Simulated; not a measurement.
# ZnSnN2: the band gap up the ladder of functionals

One table from this session's results is given with a row withheld; the runs are named, their logs left out.

The runs shown are made with an electronic-structure code. PAW datasets, plane waves. The values are computed, spin-unpolarised, and not measurements.

### The system as given

The cell was relaxed beforehand with r2SCAN.

It is orthorhombic, Pna2_1 (No. 33); conventional cell a = 5.847 Å, b = 6.733 Å, c = 5.473 Å, 13.47 Å³ an atom. Zn has 4 N at 2.05–2.07 Å; Sn has 4 N at 2.06–2.08 Å; N has 2 Zn at 2.05–2.07 Å and 2 Sn at 2.07–2.08 Å; N has 2 Zn at 2.05 Å and 2 Sn at 2.06–2.07 Å.

Coordinates:

```cif
data_structure
_symmetry_space_group_name_H-M 'P 1'
_symmetry_Int_Tables_number 1
_cell_length_a 5.8473
_cell_length_b 6.7333
_cell_length_c 5.4732
_cell_angle_alpha 90.000
_cell_angle_beta 90.000
_cell_angle_gamma 90.000
_cell_volume 215.49
loop_
_atom_site_label
_atom_site_type_symbol
_atom_site_fract_x
_atom_site_fract_y
_atom_site_fract_z
_atom_site_occupancy
Zn1 Zn 0.58268 0.87500 0.99883 1
Zn2 Zn 0.41732 0.12500 0.49883 1
Zn3 Zn 0.91732 0.37500 0.49883 1
Zn4 Zn 0.08268 0.62500 0.99883 1
Sn1 Sn 0.58815 0.37509 0.99920 1
Sn2 Sn 0.41185 0.62491 0.49920 1
Sn3 Sn 0.91185 0.87509 0.49920 1
Sn4 Sn 0.08815 0.12491 0.99920 1
N1 N 0.58242 0.37438 0.37829 1
N2 N 0.41758 0.62562 0.87829 1
N3 N 0.91758 0.87438 0.87829 1
N4 N 0.08242 0.12562 0.37829 1
N5 N 0.57987 0.87571 0.37368 1
N6 N 0.42013 0.12429 0.87368 1
N7 N 0.92013 0.37571 0.87368 1
N8 N 0.07987 0.62429 0.37368 1
```

Set-up of the first run:

Contents of input.yaml:

```yaml
crystal:
  lattice:
    - [5.8472825084, 0.0, 0.0]
    - [0.0, 6.7332688202, 0.0]
    - [0.0, 0.0, 5.4732008354]
  atoms:
    - { symbol: Zn, position: [0.5826773045, 0.8750049854, 0.9988348059] }
    - { symbol: Zn, position: [0.4173226955, 0.1249950146, 0.4988348059] }
    - { symbol: Zn, position: [0.9173226955, 0.3750049854, 0.4988348059] }
    - { symbol: Zn, position: [0.0826773045, 0.6249950146, 0.9988348059] }
    - { symbol: Sn, position: [0.588154518, 0.3750909812, 0.9991983549] }
    - { symbol: Sn, position: [0.411845482, 0.6249090188, 0.4991983549] }
    - { symbol: Sn, position: [0.911845482, 0.8750909812, 0.4991983549] }
    - { symbol: Sn, position: [0.088154518, 0.1249090188, 0.9991983549] }
    - { symbol: "N", position: [0.5824244487, 0.3743797041, 0.3782887031] }
    - { symbol: "N", position: [0.4175755513, 0.6256202959, 0.8782887031] }
    - { symbol: "N", position: [0.9175755513, 0.8743797041, 0.8782887031] }
    - { symbol: "N", position: [0.0824244487, 0.1256202959, 0.3782887031] }
    - { symbol: "N", position: [0.5798706858, 0.8757120493, 0.373679146] }
    - { symbol: "N", position: [0.4201293142, 0.1242879507, 0.873679146] }
    - { symbol: "N", position: [0.9201293142, 0.3757120493, 0.873679146] }
    - { symbol: "N", position: [0.0798706858, 0.6242879507, 0.373679146] }
kpoints:
  mp_grid: { grid: [4, 4, 6] }
  band_path:
    path:
      - [[0.0, 0.0, 0.0], [0.5, -1.220239391029e-33, 1.503547840832e-34], [0.5, 0.5, -9.956223562026e-19], [-3.675980150311e-50, 0.5, -9.956223562026e-19], [0.0, 0.0, 0.0], [-2.314332374344e-50, -2.15661246292e-35, 0.5], [0.5, -1.247651207421e-33, 0.5], [0.5, 0.5, 0.5], [-6.398016041538e-50, 0.5, 0.5], [-2.314332374344e-50, -2.15661246292e-35, 0.5]]
      - [[0.5, -1.220239391029e-33, 1.503547840832e-34], [0.5, -1.247651207421e-33, 0.5]]
      - [[-3.675980150311e-50, 0.5, -9.956223562026e-19], [-6.398016041538e-50, 0.5, 0.5]]
      - [[0.5, 0.5, -9.956223562026e-19], [0.5, 0.5, 0.5]]
    npoints: 10
hamiltonian:
  xc: pbe
scf:
  occupations: { method: fermi_dirac, width: 0.02 }
  n_extra_bands: 8
output:
  forces: true
  stress: true
  eigenvalues: true
```

Steps of the session up to this table: PBE band path; r2SCAN at the same geometry; HSE06 at the same geometry; Single point with PBE+SOC; PBE0 at the same geometry.

One of the session's tables, all rows but one given; the rest of the session is left out.

| level | gap (eV) |
| --- | --- |
| PBE | 0.23 |
| r2SCAN | ? |
| HSE06 | 1.36 |
| PBE+SOC | 0.23 |
| PBE0 | 2.01 |

Estimate the missing values for r2SCAN.

The run gave: gap (eV): 0.53. In the column «gap (eV)» it lies between PBE+SOC (0.23) and HSE06 (1.36).

Meshes: PBE 4×4×6, r2SCAN 4×4×6, HSE06 4×2×4, PBE+SOC 4×4×6, PBE0 4×2×4

Against HSE06, PBE is short by 1.13 eV, at 17 % of it, and r2SCAN 39 %. PBE0 lies 0.66 eV above HSE06, which differs from it by screening the long-range exchange.

Caveats from the session: Warnings in the runs' records: stress scf threshold loose, stress exchange threshold loose.

Time and hardware: 5 timed runs behind this (inputs of 16 atoms) took 7.4 s to 1.7 min of wall time each (median 9.6 s), on one NVIDIA H100 GPU, with 2 threads of AMD EPYC 7R13 (Zen 3). Of these: r2SCAN single point, 7.4 s; PBE band structure, 9.5 s; PBE0 single point, 99 s; HSE06 single point, 1.7 min. This isn't a like-for-like benchmark. The hosts were shared, so the times are rough. The program was a development build.
